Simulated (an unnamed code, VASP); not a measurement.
# Two plane-wave programs on Cd

INCAR

```
SYSTEM = Cd
PREC = Accurate
ENCUT = 600
EDIFF = 1E-6
ISMEAR = 0
SIGMA = 0.1
LREAL = .False.
LASPH = .True.
NELM = 100
ALGO = Normal
ISIF = 3
LWAVE = .False.
LCHARG = .False.
GGA = PE
IBRION = 2
NSW = 80
EDIFFG = -0.01
```

The input KPOINTS:

```
Automatic mesh
0
Gamma
  18 18 18
  0 0 0
```

The input POSCAR:

```
Cd
1.0
   -1.7019591747      1.7016579535      2.3984827595
    1.7019591747     -1.7016579535      2.3984827595
    1.7019591747      1.7016579535     -2.3984827595
Cd
1
Direct
    0.5000000000      0.5000000000      0.0000000000
```

Input for the unnamed code:

```yaml
crystal:
  lattice:
    - [-1.7019591747, 1.7016579535, 2.3984827595]
    - [1.7019591747, -1.7016579535, 2.3984827595]
    - [1.7019591747, 1.7016579535, -2.3984827595]
  atoms:
    - { symbol: Cd, position: [0.5, 0.5, 0.0] }
basis:
  ecutwfc: 420
kpoints:
  mp_grid: { grid: [18, 18, 18] }
hamiltonian:
  xc: pbe
scf:
  occupations: { method: gaussian, width: 0.1 }
output:
  forces: true
  stress: true
  eigenvalues: true
relax:
  adjacent_minimum: "off"
  f_tol: 0.01
  max_steps: 60
  cell: { stress_tol: 0.1 }
```

Alike in both runs: task relaxation of cell and atoms; functional PBE; k mesh 18 × 18 × 18; occupations gaussian, width 0.1 eV; no spin polarisation.

|  | VASP | unnamed code |
| --- | --- | --- |
| version | VASP 6.6.1 | unnamed code |
| potentials or method | VASP PAW PBE potentials, release 64 (Cd) | scalar-relativistic, plane waves, PAW |
| plane-wave cutoff (eV) | 600 | 420 |
| valence electrons in the cell | 12 | 20 |

VASP gave:

* gap on the k mesh at the Fermi level, each at its own relaxed structure (eV): none
* relaxed volume (Å³/atom): 22.95
* relaxed cell length with the largest relative difference (Å): 3.190
* energy change over the relaxation (meV/atom): -86

Task: What did the unnamed code give for the same quantities?

Result: gap on the k mesh at the Fermi level, each at its own relaxed structure (eV): none; relaxed volume (Å³/atom): 22.88; relaxed cell length with the largest relative difference (Å): 3.186; energy change over the relaxation (meV/atom): -88.

A gap of «none» marks a metal or a gap that the smearing closes. The two sets of potentials don't hold the same shells in valence.

Caveats: the volume moved by over 15 % (VASP).
